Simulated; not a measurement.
Crystal: GaAs.

```
CELL_PARAMETERS angstrom
2.67506 0.00000 0.00000
0.00000 5.26948 0.00000
0.00000 0.00000 2.82210
ATOMIC_POSITIONS crystal
As 0.00000 0.00000 0.00061
Ga 0.00000 0.50000 0.64939
```

Measurements of this composition are mostly on another form, of space group No. 216.

- Program: an electronic-structure code
- Task: relaxation of cell and atoms
- Functional: HSE06
- Potentials or basis: built-in PAW
- Cutoff: 420 eV (not typed: the program's choice for these potentials)
- k mesh: 5 × 3 × 5
- Occupations: fermi-dirac, width 0.05 eV
- Spin: no spin polarisation

At the start: volume 19.89 Å³/atom.

How do energy, volume and symmetry change on relaxing?

It ends after 7 steps and the volume is 19.10 Å³/atom (-4.0 %); space group Pmm2 (No. 25, to 0.05 Å).

The path:
```csv
step,energy change (eV),largest force (eV/Å),volume (Å³)
1,0.0000,0.0556,39.78
2,-0.1898,0.0282,38.38
3,-0.1942,0.0062,37.92
4,-0.1948,0.0069,38.24
5,-0.1949,0.0044,38.22
6,-0.1949,0.0001,38.20
7,-0.1942,0.0001,38.20
```

Final structure:
```cif
data_structure
_symmetry_space_group_name_H-M 'P 1'
_symmetry_Int_Tables_number 1
_cell_length_a 2.5281
_cell_length_b 5.0974
_cell_length_c 2.9645
_cell_angle_alpha 90.000
_cell_angle_beta 90.000
_cell_angle_gamma 90.000
_cell_volume 38.20
loop_
_atom_site_label
_atom_site_type_symbol
_atom_site_fract_x
_atom_site_fract_y
_atom_site_fract_z
_atom_site_occupancy
As1 As 0.00000 0.00000 0.99147 1
Ga1 Ga 0.00000 0.50000 0.65853 1
```

Caveat: the k mesh is coarse (spacing up to 0.47 Å⁻¹), so the values aren't converged, least of all with exact exchange; the plane-wave basis is chosen anew once the cell has moved, so the energies of steps on either side of that aren't comparable; the PAW data sets come from PBE, with cores solved anew for the run's functional, which leaves a small shift of forces and pressure.

Run time: the HSE06 cell relaxation behind this (2 atoms in its input) needed 85 s (wall time) on one NVIDIA H100 GPU, with 2 threads of AMD EPYC 7R13 (Zen 3). The host was shared, and the program was a development build.
